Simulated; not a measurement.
CrB: relaxation of cell and atoms with RPBE+D3(BJ)

The system is CrB.

```xyz
4
Lattice="1.4845 -3.9290 0.0000 1.4845 3.9290 0.0000 0.0000 0.0000 2.9320" Properties=species:S:1:pos:R:3 pbc="T T T"
Cr    1.4845    2.7935    0.7330
Cr    1.4845   -2.7935    2.1990
B     1.4845    0.5108    0.7330
B     1.4845   -0.5108    2.1990
```

```yaml
Program: an electronic-structure code
Task: relaxation of cell and atoms
Functional: RPBE
Dispersion: D3(BJ)
Potentials_or_basis: built-in PAW
Cutoff: "420 eV (not typed: the program's choice for these potentials)"
k_mesh: 7 × 7 × 7
Occupations: fermi-dirac, width 0.05 eV
Spin: collinear spin, ferromagnetic start
Starting_moments: "[3.0, 3.0, 0.0, 0.0] μB"
```

```yaml
Relaxed_volume: 7.59 Å³/atom
Relaxed_cell: a = 4.063 Å, b = 4.063 Å, c = 2.822 Å, α = 90.00°, β = 90.00°, γ = 139.33°
Space_group_after_relaxing_to_0.05_Å: Cmcm (No. 63)
Energy_gained_by_relaxing: 116.0 meV/atom
Ionic_steps: 6
Pressure_after_relaxing: 0.0 GPa
Band_gap_on_the_k_mesh: none (metal or under the smearing width)
Net_moment: 0.00 μB per cell
Absolute_moment: 0.00 μB per cell
```

The path:
| step | energy change (eV) | largest force (eV/Å) | volume (Å³) |
| --- | --- | --- | --- |
| 1 | 0.0000 | 0.1151 | 34.20 |
| 2 | -0.4184 | 0.3524 | 31.45 |
| 3 | -0.4662 | 0.0777 | 30.13 |
| 4 | -0.4688 | 0.0401 | 30.36 |
| 5 | -0.4689 | 0.0016 | 30.35 |
| 6 | -0.4639 | 0.0010 | 30.35 |

Final structure:
```yaml
crystal:
  lattice:
    - [1.41172, -3.80941, 0.00000]
    - [1.41172, 3.80941, 0.00000]
    - [0.00000, 0.00000, 2.82191]
  atoms:
    - { symbol: Cr, position: [0.14678, 0.85322, 0.25000] }
    - { symbol: Cr, position: [0.85322, 0.14678, 0.75000] }
    - { symbol: B, position: [0.43460, 0.56540, 0.25000] }
    - { symbol: B, position: [0.56540, 0.43460, 0.75000] }
```

Levels at points of the mesh, in eV from the Fermi level:
Spin up:
```
           k point  band 15  band 16  band 17  band 18  band 19  band 20
(0.00, 0.00, 0.00)    -2.06    -0.90    -0.36    -0.13     0.46     0.78
```
Spin down:
| k point | band 14 | band 15 | band 16 | band 17 | band 18 | band 19 | band 20 | band 21 |
| --- | --- | --- | --- | --- | --- | --- | --- | --- |
| (0.00, 0.00, 0.00) | -3.56 | -2.06 | -0.90 | -0.36 | -0.13 | 0.46 | 0.78 | 1.20 |

Wall time 33 s on 2 threads of Intel(R) Xeon(R) Processor @ 2.70GHz (shared host), peak memory 0.44 GiB.

Caveat: the starting moments collapsed, and a magnetic state may lie lower; the plane-wave basis is chosen anew once the cell has moved, so the energies of steps on either side of that aren't comparable; pairwise dispersion overbinds metals, which lowers pressure and volume; the PAW data sets come from PBE, with cores solved anew for the run's functional, which leaves a small shift of forces and pressure; the starting moments weren't kept.
